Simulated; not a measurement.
## Magnetic orders of FeNiGe

Computed with DFT PBE, scalar-relativistic, plane waves, PAW.

```
CELL_PARAMETERS angstrom
4.06887 0.00000 0.00000
-2.03443 3.52374 0.00000
0.00000 0.00000 5.08328
ATOMIC_POSITIONS crystal
Fe 0.00000 0.00000 0.50000
Fe 0.00000 0.00000 0.00000
Ni 0.66667 0.33333 0.25000
Ni 0.33333 0.66667 0.75000
Ge 0.66667 0.33333 0.75000
Ge 0.33333 0.66667 0.25000
```

The plane-wave cutoff is 420 eV, the Γ-centred k-mesh is 12×12×8 and the occupation rule is Gaussian smearing, 0.1 eV. The list of starting moments (μB, in atom order) is 4 4 0 0 0 0 and the check for lower electronic states after the SCF is off.

Each order was relaxed in cell and atoms. Signs run over the atoms with starting moments. Site moments are spin moments in atom-centred spheres that scale with the neighbour distance. The states are those that the runs reached from these starts; a lower one can exist.

Starts tried: no spin; ferromagnetic; antiferromagnetic in the cell, signs +-. Which state comes out lowest, and what are the moments?

The lowest state is ferromagnetic, reached from the start “ferromagnetic”, with site moments (μB) Fe +2.36 (×2), Ni +0.13 (×2).

```tsv
start	ends	energy above lowest (meV/atom)	site moments (μB)	gap on mesh (eV)	volume (Å³/atom)
no spin	non-magnetic	92.8	none over 0.05	metal	11.73
ferromagnetic	ferromagnetic	0.00	Fe +2.36 (×2), Ni +0.13 (×2)	metal	12.25
antiferromagnetic in the cell, signs +-	antiferromagnetic	56.5	Fe +2.14, Fe -2.14	metal	12.25
```

Run times: 3 timed runs behind this (PBE cell relaxation; inputs of 6 atoms) took 2.2 to 8.1 min of wall time each, on 2 threads (processor not recorded). Launch command: `dft run input.yaml --threads 2 --pin off --max-ram 4096MiB --backend cpu --events-out ev --progress --plain --runs-dir out`. The program was a development build.
